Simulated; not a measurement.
**LDA, PBE, PBEsol and r²SCAN on LuAs**

```
Lu As
1.0
     0.00000    2.83819    2.83819
     2.83819    0.00000    2.83819
     2.83819    2.83819    0.00000
Lu As
1 1
Direct
  0.50000 0.50000 0.50000
  0.00000 0.00000 0.00000
```

Atom numbers follow the list: Lu1, As2.

Conventional cell: a = 5.676 Å, b = 5.676 Å, c = 5.676 Å, α = 90.00°, β = 90.00°, γ = 90.00°. Lu (atom 1) is surrounded by 6 As at 2.84 Å. As (atom 2) has 6 Lu at 2.84 Å as nearest neighbours.

The cell is the one relaxed in the Materials Project (mp-2017), not relaxed further here; entries there can be hypothetical.

No spin–orbit coupling, which matters for the heavy atoms here.

One fixed cell is solved with several functionals by all-electron LAPW, scalar-relativistically. A positive pressure means that the functional wants a larger cell.

Sampling and basis: a Γ-centred 10×10×10 k mesh, Fermi–Dirac smearing of 0.08 eV, basis error target 0.5 meV/atom, no spin polarisation.

One of the runs gave P (GPa) = -2.82, lowest level at Γ above −25 eV, from the valence-band top or, without a gap, the Fermi level (eV) = -11.61. Which setting was it?
A. LDA
B. PBE
C. PBEsol
D. r²SCAN

C. The full set:
```tsv
setting	P (GPa)	lowest level at Γ above −25 eV, from the valence-band top or, without a gap, the Fermi level (eV)
r²SCAN	-0.03	-12.14
LDA	-5.56	-11.63
PBEsol	-2.82	-11.61
PBE	0.87	-11.62
```

Cost: 4 timed runs behind this (inputs of 2 atoms) took 26 to 41 s of wall time each, on one thread of Arm Neoverse V2 (where recorded). Launch command of the longest: `dft run input.yaml --threads 1 --pin off --max-ram 2048MiB --backend cpu --events-out ev --progress --plain --runs-dir out`. Some hosts were shared with other jobs. The program was a development build.
